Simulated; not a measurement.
# AgI: response to strain

Aim: deform AgI (zz strain of -1 %) and compute stress, forces and field gradients with LAPW, PAW and all-electron datasets made for the crystal.

Program: an electronic-structure code. Level of theory: DFT PBE, scalar-relativistic. These are calculated values, not measurements.

### 1 The structure to begin with

Symmetry: P6_3mc, No. 186, hexagonal system. Conventional cell: a = 4.580 Å, b = 4.580 Å, c = 7.510 Å, α = 90.00°, β = 90.00°, γ = 120.00°. Ag (site symmetry 3m) has 4 I at 2.81 to 2.82 Å as nearest neighbours. I (site symmetry 3m) is surrounded by 4 Ag at 2.81 to 2.82 Å.

Structure file:

```
CELL_PARAMETERS angstrom
4.58000 0.00000 0.00000
-2.29000 3.96640 0.00000
0.00000 0.00000 7.51000
ATOMIC_POSITIONS crystal
Ag 0.33333 0.66667 0.00000
Ag 0.66667 0.33333 0.50000
I 0.33333 0.66667 0.37500
I 0.66667 0.33333 0.87500
```

Atoms are numbered in the order of the input: Ag1, Ag2, I3, I4.

### 2 The deformed structure

Space group P6_3mc before, P6_3mc after.

### 3 All-electron LAPW

input.yaml reads:

```yaml
crystal:
  lattice:
    - [4.5800015808, 0.0, 0.0]
    - [-2.2900007904, 3.9663977183, 0.0]
    - [0.0, 0.0, 7.4349]
  atoms:
    - { symbol: Ag, position: [0.3333333333, 0.6666666667, 0.0] }
    - { symbol: Ag, position: [0.6666666667, 0.3333333333, 0.5] }
    - { symbol: I, position: [0.3333333333, 0.6666666667, 0.375] }
    - { symbol: I, position: [0.6666666667, 0.3333333333, 0.875] }
kpoints:
  mp_grid: { grid: [8, 8, 4] }
  band_path:
    path:
      - [0.0, 0.0, 0.0]
      - [0.5, 0.0, 0.0]
      - [0.3333333333, 0.3333333333, 0.0]
      - [0.0, 0.0, 0.0]
      - [0.0, 0.0, 0.5]
      - [0.5, 0.0, 0.5]
      - [0.3333333333, 0.3333333333, 0.5]
      - [0.0, 0.0, 0.5]
      - [0.5, 0.0, 0.5]
    npoints: 5
scf:
  occupations: { method: fermi_dirac, width: 0.01 }
hamiltonian:
  xc: pbe
  pseudopotentials: { kind: all_electron, lapw: { basis_error: 0.0005 } }
output:
  forces: true
  stress: true
  eigenvalues: true
```

Started as:

```
$ dft run input.yaml --threads 1 --pin off --max-ram 4096MiB --backend cpu --events-out ev --progress --plain --runs-dir out
```

Standard output:

```text
LAPW: plane waves up to 8.478 Å⁻¹, error target 5.0e-4 eV per atom; small_component_spin mean_spin; Ag in spheres of 1.408 Å, 29 of its electrons in bands, Dirac shells []; I in spheres of 1.380 Å, 25 of its electrons in bands, Dirac shells []
Engine: dft
Pseudopotentials: kind: all_electron
Pseudopotential: Ag, LAPW, valence charge 29, Koelling and Harmon's equation, gaussian nucleus
Pseudopotential: I, LAPW, valence charge 25, Koelling and Harmon's equation, gaussian nucleus
Functional definition: PBE
  parameter kappa = 0.804
  parameter beta = 0.06672455060314922
  exchange = pbe_x(kappa = kappa, mu = beta*pi^2/3)
  correlation = pbe_c(beta = beta)
Crystal: 4 atoms, lattice volume = 135.063 Å³
Basis set: ecut = 273.82550977984965 eV, 1389 PW (Γ), exchange–correlation at level 2
Bands: 65, of which v1, the nominal top of the filled ones, is band 54 counted from 1 (53 counted from 0)
Symmetry: 12 space group operations
Space group: P63mc (ITA 186), of the structure as read, at distance tolerance 5.1e-5 Å
k-points: 30 of 256 (time reversal used)
Non-local potential: Ag, projectors of the file, none
Non-local potential: I, projectors of the file, none
Initial density: superposition of atomic densities (chi_scale 0.1, normalization cell, long waves kept (reshape's long-wave potential 0.00 eV rms))
Initial wavefunctions: plane waves of lowest kinetic energy (no species holds an atomic orbital)
Functional: x = pbe(κ = 0.804, μ = 0.2195149727645171), c = pbe(β = 0.06672455060314922)
iter 1 solved again at ethr=2.43e-4 eV; its pass at ethr=1.00e-1 eV (dr2=2.62e-1 eV) is discarded
SCF iter   1: F=—  HF=-676597.560758 eV  |F-HF|=—  |Δ(HF+E_count)|=         —  Δρ=1.13e-2  dr2=2.65e-1  ethr=2.43e-4  ⟨swp⟩=3.0  Hψ=12261  notcnv=0
preconditioner: auto → Resta (q_TF=auto, 2.628 Å⁻¹)  ε∞=4.4  [insulator: Δε(μ)=1.225 eV  Ē_g=10.449 eV  σ=0.010 eV  W_gap=1.00  n_scr=36 (ndim 8)  ℏωp=19.2 eV  f_vac=0.297  D(μ)=0.00/eV (n_scr^D=0)  ε∞_Penn≈4.4]
SCF iter   2: F=—  HF=-676597.414531 eV  |F-HF|=—  |Δ(HF+E_count)|=   1.46e-1  Δρ=5.17e-3  dr2=5.08e-2  ethr=2.43e-4  ⟨swp⟩=3.0  Hψ=6012  notcnv=0
SCF iter   3: F=—  HF=-676597.385390 eV  |F-HF|=—  |Δ(HF+E_count)|=   2.91e-2  Δρ=4.28e-3  dr2=3.73e-2  ethr=4.71e-5  ⟨swp⟩=2.0  Hψ=5910  notcnv=0
SCF iter   4: F=—  HF=-676597.382969 eV  |F-HF|=—  |Δ(HF+E_count)|=         —  Δρ=1.47e-3  dr2=5.23e-3  ethr=3.46e-5  ⟨swp⟩=2.0  Hψ=5875  notcnv=0
the basis was enlarged: its passes take 166.5 KiB over the memory plan, 1 of 1 planned eigensolver slots
iter 5 solved again at ethr=2.51e-7 eV; its pass at ethr=4.84e-6 eV (dr2=2.71e-4 eV) is discarded
SCF iter   5: F=—  HF=-676597.384069 eV  |F-HF|=—  |Δ(HF+E_count)|=   1.10e-3  Δρ=2.73e-4  dr2=2.71e-4  ethr=2.51e-7  ⟨swp⟩=2.0  Hψ=9884  notcnv=0
SCF iter   6: F=—  HF=-676597.384384 eV  |F-HF|=—  |Δ(HF+E_count)|=   3.15e-4  Δρ=1.11e-4  dr2=3.51e-5  ethr=2.51e-7  ⟨swp⟩=3.0  Hψ=6121  notcnv=0
SCF iter   7: F=—  HF=-676597.384487 eV  |F-HF|=—  |Δ(HF+E_count)|=   1.03e-4  Δρ=3.64e-5  dr2=4.21e-6  ethr=3.25e-8  ⟨swp⟩=3.0  Hψ=6229  notcnv=0
SCF iter   8: F=—  HF=-676597.384494 eV  |F-HF|=—  |Δ(HF+E_count)|=   6.87e-6  Δρ=1.39e-5  dr2=4.39e-7  ethr=3.90e-9  ⟨swp⟩=3.0  Hψ=6062  notcnv=0
SCF iter   9: F=-676597.384495 eV  HF=-676597.384494 eV  |F-HF|=8.85e-8  |Δ(HF+E_count)|=   9.66e-7  Δρ=4.24e-6  dr2=3.85e-8  ethr=4.06e-10  ⟨swp⟩=3.0  Hψ=5966  notcnv=0
SCF 1 converged in 9 iterations: F = -676597.384495 eV  dr2 = 3.85e-8
NSCF: frozen V_eff on 41 k-points
SCF converged after 9 iterations
Free energy (F): -676597.384495 eV
Harris-Foulkes:  -676597.384494 eV  (|F-HF|=8.85e-8)
Internal energy: -676597.384495 eV  (E = F + TS)
E sigma→0 (E₀):  -676597.384495 eV
Fermi energy:    9.026917 eV
--- Per-component energies (eV) ---
  E_band       = -10394.848263
  E_kinetic    = 712388.448684
  E_xc         = -18015.708417
  E_electrostatic = -1370970.124762  (all electrons and nuclei)
  E_smearing   = -0.000000  (= −TS)
  E_closure    = 0.000000  (closes the sum)
  E_atoms      = -676587.926139  (free atoms, spherical and without spin; not in F)
  Σ components = -676597.384495   (vs F -676597.384495, Δ=0.00e0)
  Basis errors (estimates in eV, not in F): energy 2.2e-4 per atom: plane waves 2.1e-4 (1.2e-4 summed), levels above the bands 0.0e0, relativity 2.3e-8, radial functions 1.8e-5, core shells 8.8e-9; eigenvalues (radial functions only) 4.4e-7; not estimated: angular momenta, meshes, grids; target (lapw.basis_error) 5.0e-4; muffin-tin radii Ag 1.408 Å, I 1.380 Å
--- Forces (eV/Å), atoms counted from 1 ---
  atom   1  Ag    -0.00000000     0.00000000    -0.03607459
  atom   2  Ag     0.00000000    -0.00000000    -0.03607459
  atom   3  I      0.00000000     0.00000000     0.03607280
  atom   4  I      0.00000000    -0.00000000     0.03607280
  max |Σ_I F_I| component: 3.59e-6 eV/Å
--- Stress (GPa, compression-positive) ---
        2.261433       0.000000       0.000000
       -0.000000       2.261433       0.000000
        0.000000       0.000000       2.705854
  P = ⅓ Tr σ = 2.4096 GPa (24.096 kbar)
--- Band table (eV; the first three rows and the last of 30) ---
  k-point 0: bands = ["-345.4846", "-345.4846", "-345.4846", "-345.4846", "-345.4827", "-345.4827", "-345.4827", "-345.4827", "-345.4823", "-345.4823", "-166.7450", "-166.7450", "-113.7373", "-113.7373", "-113.7362", "-113.7362", "-113.7362", "-113.7362", "-82.2802", "-82.2802", "-45.7957", "-45.7955", "-45.7940", "-45.7940", "-45.7939", "-45.7939", "-36.5315", "-36.5312", "-36.5301", "-36.5301", "-36.5300", "-36.5300", "-36.5268", "-36.5268", "-36.5266", "-36.5266", "-4.5523", "-4.2406", "4.0488", "4.0600", "4.0600", "4.1033", "4.2060", "4.2060", "5.1594", "5.1594", "5.2586", "5.2586", "5.3624", "7.5851", "7.5851", "8.2813", "8.3344", "8.3344", "9.7124", "10.9383", "14.0575", "14.0575", "14.2990", "14.9979", "14.9979", "15.7828", "17.0305", "17.0305", "17.1156"]
  k-point 1: bands = ["-345.4846", "-345.4846", "-345.4846", "-345.4846", "-345.4827", "-345.4827", "-345.4827", "-345.4827", "-345.4823", "-345.4823", "-166.7450", "-166.7450", "-113.7373", "-113.7373", "-113.7362", "-113.7362", "-113.7362", "-113.7362", "-82.2802", "-82.2802", "-45.7956", "-45.7955", "-45.7940", "-45.7940", "-45.7939", "-45.7939", "-36.5315", "-36.5313", "-36.5301", "-36.5301", "-36.5301", "-36.5301", "-36.5267", "-36.5267", "-36.5267", "-36.5267", "-4.5085", "-4.2882", "4.0087", "4.0110", "4.0760", "4.0760", "4.1785", "4.1785", "5.1782", "5.1782", "5.2492", "5.2492", "5.7609", "7.6188", "7.6889", "7.6889", "8.2180", "8.2180", "10.3833", "10.9982", "13.9121", "14.1252", "14.1252", "14.7628", "14.7628", "15.0751", "17.1518", "17.4382", "17.4382"]
  k-point 2: bands = ["-345.4846", "-345.4846", "-345.4846", "-345.4846", "-345.4827", "-345.4827", "-345.4827", "-345.4827", "-345.4823", "-345.4823", "-166.7450", "-166.7450", "-113.7373", "-113.7373", "-113.7362", "-113.7362", "-113.7362", "-113.7362", "-82.2802", "-82.2802", "-45.7956", "-45.7956", "-45.7939", "-45.7939", "-45.7939", "-45.7939", "-36.5314", "-36.5314", "-36.5301", "-36.5301", "-36.5301", "-36.5301", "-36.5267", "-36.5267", "-36.5267", "-36.5267", "-4.4003", "-4.4003", "3.9572", "3.9572", "4.1216", "4.1216", "4.1216", "4.1216", "5.2183", "5.2183", "5.2183", "5.2183", "6.6260", "6.6260", "7.9472", "7.9472", "7.9472", "7.9472", "11.0005", "11.0005", "14.0046", "14.0046", "14.3710", "14.3710", "14.3710", "14.3710", "17.5994", "17.5994", "18.5049"]
  k-point 29: bands = ["-345.4846", "-345.4846", "-345.4846", "-345.4846", "-345.4827", "-345.4827", "-345.4827", "-345.4827", "-345.4823", "-345.4823", "-166.7450", "-166.7450", "-113.7373", "-113.7373", "-113.7362", "-113.7362", "-113.7362", "-113.7362", "-82.2802", "-82.2802", "-45.7956", "-45.7956", "-45.7940", "-45.7940", "-45.7940", "-45.7940", "-36.5313", "-36.5313", "-36.5303", "-36.5303", "-36.5301", "-36.5301", "-36.5267", "-36.5267", "-36.5267", "-36.5267", "-4.1763", "-4.1763", "3.9862", "3.9862", "4.2459", "4.2459", "4.4627", "4.4627", "5.1724", "5.1724", "5.3978", "5.3978", "5.5263", "5.5263", "6.4338", "6.4338", "7.1887", "7.1887", "12.2403", "12.2403", "13.8690", "13.8690", "14.3747", "14.3747", "16.2301", "16.2301", "17.2970", "17.2970", "19.3061"]
```

Run time: 3.3 min. Hardware: 1 thread of Arm Neoverse V1, shared host; peak memory 0.62 GiB.

Result: pressure 2.41 GPa; gap 1.38 eV, direct at Γ; largest force 0.036 eV/Å.

### 4 PAW with frozen cores

input.yaml reads:

```yaml
crystal:
  lattice:
    - [4.5800015808, 0.0, 0.0]
    - [-2.2900007904, 3.9663977183, 0.0]
    - [0.0, 0.0, 7.4349]
  atoms:
    - { symbol: Ag, position: [0.3333333333, 0.6666666667, 0.0] }
    - { symbol: Ag, position: [0.6666666667, 0.3333333333, 0.5] }
    - { symbol: I, position: [0.3333333333, 0.6666666667, 0.375] }
    - { symbol: I, position: [0.6666666667, 0.3333333333, 0.875] }
kpoints:
  mp_grid: { grid: [8, 8, 4] }
scf:
  occupations: { method: fermi_dirac, width: 0.01 }
hamiltonian:
  xc: pbe
  pseudopotentials: { kind: paw }
output:
  forces: true
  stress: true
  eigenvalues: true
  efg: { contact_densities: true }
  write_density: true
  write_potential: true
  elf: true
  volumetric_format: npy
```

Started as:

```
$ dft run input.yaml --threads 1 --pin off --max-ram 4096MiB --backend cpu --events-out ev --progress --plain --runs-dir out
```

Standard output:

```text
Ag, I: output.efg is read without spin–orbit coupling, which moves field gradients at and beside such atoms by some per cent and up to a factor of two; PAW files take it under magnetization.noncollinear and magnetization.spin_orbit
[... 1 set-up line as earlier in the session ...]
Pseudopotentials: kind: paw
Pseudopotential: Ag, paw, valence charge 19, recommended cutoff 420 eV (normal)
Pseudopotential: I, paw, valence charge 17, recommended cutoff 420 eV (normal)
[... 5 set-up lines as earlier in the session ...]
Crystal: 4 atoms, lattice volume = 135.063 Å³
Basis set: ecut = 420 eV, 2635 PW (Γ), exchange–correlation on 64×64×100 points (8 copies of the dense FFT grid, shifted against one another)
Bands: 44, of which v1, the nominal top of the filled ones, is band 36 counted from 1 (35 counted from 0)
[... 2 set-up lines as earlier in the session ...]
k-points: 30 of 256 (time reversal used)
Non-local potential: Ag, projectors of the file, l = 0: 3, l = 1: 2, l = 2: 2, l = 3: 1
Non-local potential: I, projectors of the file, l = 0: 2, l = 1: 2, l = 2: 2, l = 3: 2
PAW form: soft (Blöchl's): semilocal exchange-correlation on the pseudo side does not see the compensation charge
PAW one-centre angular grid: Ag, 590 points (default); XC on 64 Gauss nodes
PAW one-centre angular grid: I, 590 points (default); XC on 64 Gauss nodes
Initial density: superposition of atomic densities (neutral atoms: chi_scale 0, normalization atom), corrected by the library's trained network
Initial wavefunctions: pseudopotential atomic-orbital guess
[... 1 set-up line as earlier in the session ...]
SCF iter   1: F=—  HF=-30207.936434 eV  |F-HF|=—  |Δ(HF+E_count)|=         —  Δρ=9.56e-4  dr2=2.09e-3  ethr=1.77e-3  ⟨swp⟩=8.2  Hψ=5824  notcnv=0
preconditioner: auto → Resta (q_TF=auto, 2.457 Å⁻¹)  ε∞=4.9  [insulator: Δε(μ)=1.374 eV  Ē_g=9.707 eV  σ=0.010 eV  W_gap=1.00  n_scr=34 (ndim 8)  ℏωp=19.2 eV  f_vac=0.213  D(μ)=0.00/eV (n_scr^D=0)  ε∞_Penn≈4.9]
SCF iter   2: F=—  HF=-30207.937224 eV  |F-HF|=—  |Δ(HF+E_count)|=   7.90e-4  Δρ=6.32e-4  dr2=8.52e-4  ethr=2.90e-6  ⟨swp⟩=3.0  Hψ=2754  notcnv=0  defer=87
SCF iter   3: F=—  HF=-30207.937236 eV  |F-HF|=—  |Δ(HF+E_count)|=   1.19e-5  Δρ=2.93e-4  dr2=1.45e-4  ethr=1.18e-6  ⟨swp⟩=2.0  Hψ=1908  notcnv=0  defer=87
SCF iter   4: F=—  HF=-30207.937273 eV  |F-HF|=—  |Δ(HF+E_count)|=   3.67e-5  Δρ=1.02e-4  dr2=1.46e-5  ethr=2.01e-7  ⟨swp⟩=2.0  Hψ=1914  notcnv=0  defer=87
SCF iter   5: F=—  HF=-30207.937281 eV  |F-HF|=—  |Δ(HF+E_count)|=   8.13e-6  Δρ=3.95e-5  dr2=3.37e-6  ethr=2.03e-8  ⟨swp⟩=2.0  Hψ=1715  notcnv=0  defer=87
SCF iter   6: F=—  HF=-30207.937287 eV  |F-HF|=—  |Δ(HF+E_count)|=   6.50e-6  Δρ=1.07e-5  dr2=2.04e-7  ethr=4.68e-9  ⟨swp⟩=2.0  Hψ=1773  notcnv=0  defer=87
SCF iter   7: F=-30207.937288 eV  HF=-30207.937288 eV  |F-HF|=2.15e-8  |Δ(HF+E_count)|=   3.15e-7  Δρ=5.53e-6  dr2=4.92e-8  ethr=1.39e-10  ⟨swp⟩=15.5  Hψ=9723  notcnv=0
SCF 1 converged in 7 iterations: F = -30207.937288 eV  dr2 = 4.92e-8
SCF converged after 7 iterations
Free energy (F): -30207.937288 eV
Harris-Foulkes:  -30207.937288 eV  (|F-HF|=2.15e-8)
Internal energy: -30207.937288 eV  (E = F + TS)
E sigma→0 (E₀):  -30207.937288 eV
Fermi energy:    7.704497 eV
--- Per-component energies (eV) ---
  E_band       = -1548.474544
  E_kinetic    = 1434.688387
  E_local      = -10982.026114  (includes V_loc(G=0)·N_el)
  E_nonlocal   = -16.232266
  E_hartree    = 5201.814914
  E_xc         = -623.599260
  E_vxc        = -723.915400  (∫ρ·V_xc dr)
  E_paw        = -17442.048205  (= ΣΔE_a)
  E_vpaw       = -1664.639578  (= ΣTr[D̂ρ^β])
  E_aug_tail   = 0.000611  (compensation charges beyond the density's cutoff)
  E_ewald      = -7780.535355
  E_smearing   = -0.000000  (= −TS)
  E_closure    = 0.000000  (closes the sum)
  Σ components = -30207.937288   (vs F -30207.937288, Δ=0.00e0)
--- Forces (eV/Å), atoms counted from 1 ---
  atom   1  Ag     0.00000000    -0.00000000    -0.03596009
  atom   2  Ag     0.00000000     0.00000000    -0.03596009
  atom   3  I     -0.00000000    -0.00000000     0.03599121
  atom   4  I     -0.00000000     0.00000000     0.03599121
  max |Σ_I F_I| component: 6.23e-5 eV/Å
--- Stress (GPa, compression-positive) ---
        2.249782       0.000000       0.000000
       -0.000000       2.249782       0.000000
        0.000000       0.000000       2.693871
  P = ⅓ Tr σ = 2.3978 GPa (23.978 kbar)
--- PAW observables at the nuclei: V_zz in 10²¹ V/m², potentials from the cell's mean, atoms counted from 1 ---
  atom   1  Ag V_zz =    -0.252612   η = 0.0000   by run symmetry: allowed
            electrostatic potential = -7474.056602 V   contact ρ = 948377.655165 e/Å³
  atom   2  Ag V_zz =    -0.252612   η = 0.0000   by run symmetry: allowed
            electrostatic potential = -7474.056602 V   contact ρ = 948377.655165 e/Å³
  atom   3  I  V_zz =    +0.217152   η = 0.0000   by run symmetry: allowed
            electrostatic potential = -8887.680504 V   contact ρ = 1603924.342056 e/Å³
  atom   4  I  V_zz =    +0.217152   η = 0.0000   by run symmetry: allowed
            electrostatic potential = -8887.680504 V   contact ρ = 1603924.342056 e/Å³
--- Band table (eV; the first three rows and the last of 30) ---
  k-point 0: bands = ["-83.5966", "-83.5966", "-47.1147", "-47.1146", "-47.1129", "-47.1129", "-47.1129", "-47.1129", "-37.8527", "-37.8524", "-37.8512", "-37.8512", "-37.8511", "-37.8511", "-37.8480", "-37.8480", "-37.8479", "-37.8479", "-5.8736", "-5.5619", "2.7264", "2.7377", "2.7377", "2.7800", "2.8836", "2.8836", "3.8378", "3.8378", "3.9371", "3.9371", "4.0407", "6.2627", "6.2627", "6.9590", "7.0122", "7.0122", "8.3899", "9.6152", "12.7335", "12.7335", "12.9753", "13.6744", "13.6744", "14.4605"]
  k-point 1: bands = ["-83.5966", "-83.5966", "-47.1147", "-47.1146", "-47.1129", "-47.1129", "-47.1129", "-47.1129", "-37.8527", "-37.8525", "-37.8512", "-37.8512", "-37.8512", "-37.8512", "-37.8480", "-37.8480", "-37.8479", "-37.8479", "-5.8298", "-5.6095", "2.6862", "2.6880", "2.7537", "2.7537", "2.8561", "2.8561", "3.8566", "3.8566", "3.9277", "3.9277", "4.4390", "6.2965", "6.3665", "6.3665", "6.8957", "6.8957", "9.0607", "9.6751", "12.5886", "12.8013", "12.8013", "13.4393", "13.4393", "13.7526"]
  k-point 2: bands = ["-83.5966", "-83.5966", "-47.1146", "-47.1146", "-47.1129", "-47.1129", "-47.1129", "-47.1129", "-37.8526", "-37.8526", "-37.8512", "-37.8512", "-37.8512", "-37.8512", "-37.8479", "-37.8479", "-37.8479", "-37.8479", "-5.7216", "-5.7216", "2.6346", "2.6346", "2.7993", "2.7993", "2.7993", "2.7993", "3.8967", "3.8967", "3.8967", "3.8967", "5.3038", "5.3038", "6.6249", "6.6249", "6.6249", "6.6249", "9.6776", "9.6776", "12.6817", "12.6817", "13.0473", "13.0473", "13.0473", "13.0473"]
  k-point 29: bands = ["-83.5966", "-83.5966", "-47.1146", "-47.1146", "-47.1130", "-47.1130", "-47.1130", "-47.1130", "-37.8525", "-37.8525", "-37.8514", "-37.8514", "-37.8512", "-37.8512", "-37.8479", "-37.8479", "-37.8479", "-37.8479", "-5.4976", "-5.4976", "2.6634", "2.6634", "2.9234", "2.9234", "3.1402", "3.1402", "3.8508", "3.8508", "4.0760", "4.0760", "4.2046", "4.2046", "5.1114", "5.1114", "5.8661", "5.8661", "10.9171", "10.9171", "12.5462", "12.5462", "13.0520", "13.0520", "14.9073", "14.9073"]
```

It took 27 s on 1 thread of Arm Neoverse V1, shared host; peak memory 0.46 GiB.

Read from it: pressure 2.40 GPa; gap on the k mesh 1.38 eV; largest force 0.036 eV/Å; Vzz Ag1 -0.25 (η = 0.00), I3 0.22 (η = 0.00) (10²¹ V/m²).

Density in a lattice plane of the grid's cell (edges 4.58 and 7.43 Å, at 0.333 of the third edge), which holds Ag and I.

Values in e/Å³, 12 rows by 8 columns:
```
 0.17  0.11  0.11  0.28  1.24 11.05  7.05  0.70
 0.13  0.05  0.06  0.24  1.24 11.05  7.11  0.67
 0.06  0.02  0.03  0.11  0.40  0.81  0.70  0.26
 0.03  0.01  0.02  0.05  0.17  0.34  0.29  0.12
 0.06  0.03  0.04  0.10  0.76  4.53  3.12  0.33
 0.13  0.11  0.11  0.19  2.82 17.54 12.35  0.86
 0.18  0.23  0.22  0.18  0.77  4.51  3.11  0.36
 0.14  0.21  0.20  0.12  0.12  0.20  0.17  0.10
 0.06  0.10  0.09  0.05  0.03  0.03  0.03  0.03
 0.03  0.05  0.05  0.03  0.02  0.02  0.02  0.02
 0.06  0.09  0.08  0.06  0.08  0.11  0.10  0.07
 0.13  0.15  0.14  0.16  0.39  0.75  0.66  0.28
```
Columns run along the first of these edges and rows up along the second, over one cell in 8 and 12 even steps from the bottom left corner. Atoms in the plane (fractional): Ag at (0.67, 0.50), I at (0.67, 0.88).

ELF in the same plane.

Ten even steps from '0' (0.01) to '9' (0.83):
```
31111487655777
41112686332578
52013786322578
51002687645678
30001478777886
10000135555543
00000011121111
00000112454321
11221124687632
14553125799742
36775214687631
47886312455322
57887421222212
57776421111112
35554210000001
12221100000000
01110000000000
01111012454311
11211136888752
11111268777885
```
Columns run along the first of these edges and rows up along the second, over one cell in 14 and 20 even steps from the bottom left corner. Atoms in the plane (fractional): Ag at (0.67, 0.50), I at (0.67, 0.88).

Both are smooth fields of the valence electrons: close to the nuclei they are not physical.

The highest ELF values outside the cores: 0.71 beside I, off the lines to its neighbours, 1.3 Å from I.

(Continued in part 2 of 2.)
